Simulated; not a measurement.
Starting structure of a cell relaxation (symmetry kept):

```cif
data_structure
_symmetry_space_group_name_H-M 'P 1'
_symmetry_Int_Tables_number 1
_cell_length_a 4.2091
_cell_length_b 4.2091
_cell_length_c 5.9997
_cell_angle_alpha 90.000
_cell_angle_beta 90.000
_cell_angle_gamma 90.000
_cell_volume 106.29
loop_
_atom_site_label
_atom_site_type_symbol
_atom_site_fract_x
_atom_site_fract_y
_atom_site_fract_z
_atom_site_occupancy
In1 In 0.00000 0.00000 0.50000 1
Ga1 Ga 0.50000 0.50000 0.00000 1
As1 As 0.50000 0.00000 0.76927 1
As2 As 0.00000 0.50000 0.23073 1
```

Level of theory: DFT PBE+D3(BJ), scalar-relativistic, plane waves, PAW.

Plane waves to 420 eV, a k mesh through Γ of 10×10×8 on the computed 4-atom cell and Gaussian smearing (0.10 eV); no spin polarisation.

Task: What does it relax to?

Result: The volume falls by 0.96 Å³/atom to 25.61 Å³/atom, and the energy falls by 6.4 meV/atom. Final structure:
```yaml
crystal:
  lattice:
    - [4.15698, 0.00000, 0.00000]
    - [0.00000, 4.15698, 0.00000]
    - [0.00000, 0.00000, 5.92809]
  atoms:
    - { symbol: In, position: [0.00000, 0.00000, 0.50000] }
    - { symbol: Ga, position: [0.50000, 0.50000, 0.00000] }
    - { symbol: As, position: [0.50000, 0.00000, 0.76984] }
    - { symbol: As, position: [0.00000, 0.50000, 0.23016] }
```

Course of the relaxation (steps run on the plane waves of an earlier cell, and the basis is chosen afresh near the end, so energy and pressure can step there; trial steps that raised the energy were taken back; energies are free energies):

```
step E − E_final (meV/atom) largest force component (eV/Å) P (GPa) V (Å³/atom)
   1                     6.4                           0.006    -2.03        26.57
   2                     0.8                           0.192     0.52        25.41
   3                    -0.1                           0.064     0.02        25.59
   4                    -0.2                           0.001    -0.02        25.61
   5                     0.0                           0.001    -0.02        25.61
```

A run of the PBE+D3(BJ) cell relaxation behind this (4 atoms in its input) took 51 s on one thread of AMD EPYC 9R45 (Zen 5), with a peak memory of 0.62 GiB. The command was `dft run input.yaml --threads 1 --pin off --max-ram 2560MiB --backend cpu --events-out ev --progress --plain --runs-dir out`. The host was shared with other jobs. The program was a development build.
